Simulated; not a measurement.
# NaPPdS4: a single point and what it writes

Aim: for NaPPdS4, a crystal from a database, its volume scaled a little, find whether it is a metal or has a gap, how the charge is shared and how far the cell is from equilibrium. The atoms and the cell stay fixed.

All numbers below are computed with an electronic-structure code (DFT, PBE, no spin polarisation, plane waves, PAW).

## Step 1: The structure

The structure is tetragonal, space group I4/mcm (No. 140). Conventional cell: a = 7.236 Å, b = 7.236 Å, c = 12.111 Å, α = 90.00°, β = 90.00°, γ = 90.00°. S (site symmetry m) has 1 P at 2.02 Å and 1 Pd at 2.30 Å as nearest neighbours. Pd (site symmetry mmm) has 4 S at 2.30 Å as nearest neighbours. P (site symmetry -42m) has 4 S at 2.02 Å as nearest neighbours. Na (site symmetry 422) is surrounded by 8 S at 3.05 Å.

The coordinates stand in the input below.

The run starts from a saved solution of this cell (checkpoint.read), perhaps found on another mesh.

## Step 2: The run

Contents of input.yaml:

```yaml
crystal:
  lattice:
    - [0.0, 7.235958, 0.0]
    - [7.235958, 0.0, 0.0]
    - [3.617979, 3.617979, -6.055612]
  atoms:
    - { symbol: S, position: [0.29176, 0.491, 0.71724] }
    - { symbol: S, position: [0.491, 0.991, 0.71724] }
    - { symbol: S, position: [0.991, 0.79176, 0.71724] }
    - { symbol: S, position: [0.79176, 0.29176, 0.71724] }
    - { symbol: S, position: [0.20824, 0.70824, 0.28276] }
    - { symbol: S, position: [0.009, 0.20824, 0.28276] }
    - { symbol: S, position: [0.509, 0.009, 0.28276] }
    - { symbol: S, position: [0.70824, 0.509, 0.28276] }
    - { symbol: Pd, position: [0.0, 0.5, 0.0] }
    - { symbol: Pd, position: [0.5, 0.0, 0.0] }
    - { symbol: P, position: [0.25, 0.75, 0.5] }
    - { symbol: P, position: [0.75, 0.25, 0.5] }
    - { symbol: Na, position: [0.25, 0.25, 0.5] }
    - { symbol: Na, position: [0.75, 0.75, 0.5] }
  symmetry: { tolerance: 0.0003 }
kpoints:
  mp_grid: { grid: [4, 4, 4], shift: [0, 0, 0] }
  band_path:
    path:
      - [0.0, 0.0, 0.0]
      - [0.5, 0.5, 0.5]
      - [0.5, 0.5, 0.25]
      - [0.0, 0.5, 0.0]
      - [0.0, 0.0, 0.0]
      - [0.0, 0.0, -0.5]
      - [0.0, 0.32152146, -0.33923927]
      - [0.0, 0.67847854, 0.33923927]
      - [0.0, 0.0, 0.0]
      - [0.5, 0.5, 0.5]
      - [0.32152146, 0.67847854, 0.5]
    npoints: 7
magnetization:
  spin_polarized: false
scf:
  occupations: { method: fermi_dirac }
  lower_state_search: "off"
  max_iter: 200
hamiltonian:
  pseudopotentials: { kind: paw }
  xc: pbe
basis:
  ecutwfc: 420
  fft_grid_basis: typed
output:
  forces: true
  stress: true
  eigenvalues: true
  bader: true
  populations: true
  elf: true
  write_potential: true
  volumetric_format: npy
  dos:
    e_range: [-12, 8]
    de: 0.05
    projected: { site_lists: { Na: [Na], P: [P], Pd: [Pd], S: [S] } }
checkpoint:
  read: saved_state
```

Launch:

```
$ dft run input.yaml --threads 1 --pin off --max-ram 2560MiB --backend cpu --events-out ev --progress --plain --runs-dir out
```

Before running it: what results should come out? Wanted: largest force; pressure; gap; least direct gap; Bader charges.

**Answer**, as computed:

| quantity | value |
| --- | --- |
| largest force | 0.828 eV/Å on S |
| pressure | 5.1 GPa |
| formation energy (elements from separate runs) | -0.56 eV/atom |
| gap (mesh and path) | 1.18 eV, indirect |
| least direct gap | 1.44 eV |
| Bader charges | S -0.69, Pd +0.33, P +1.57, Na +0.87 e |

In words: It is gapped: 1.18 eV, with the least direct gap at 1.44 eV; within 0.7 eV of the edges the states project mainly on S p (61 %) and Pd d (37 %) below and S p (53 %) and Pd d (32 %) above. A semilocal functional usually gives too small a gap. Set against separate runs on the elements (alpha-S8 (Fddd), Pd fcc, P black phosphorus, Na bcc), it forms at -0.56 eV per atom, so it holds against falling apart into elements. At the density minimum between Na and S (3.05 Å) the ELF is 0.02 and the density 0.06 e/Å³, a closed-shell (ionic or weak) contact. P loses most charge (+1.57 e on average) and S gains most (-0.69 e).

Timing: the run behind this (14 atoms in its input) needed 3.4 min on one thread of Arm Neoverse V1. The host was shared with other jobs. The program was a development build.
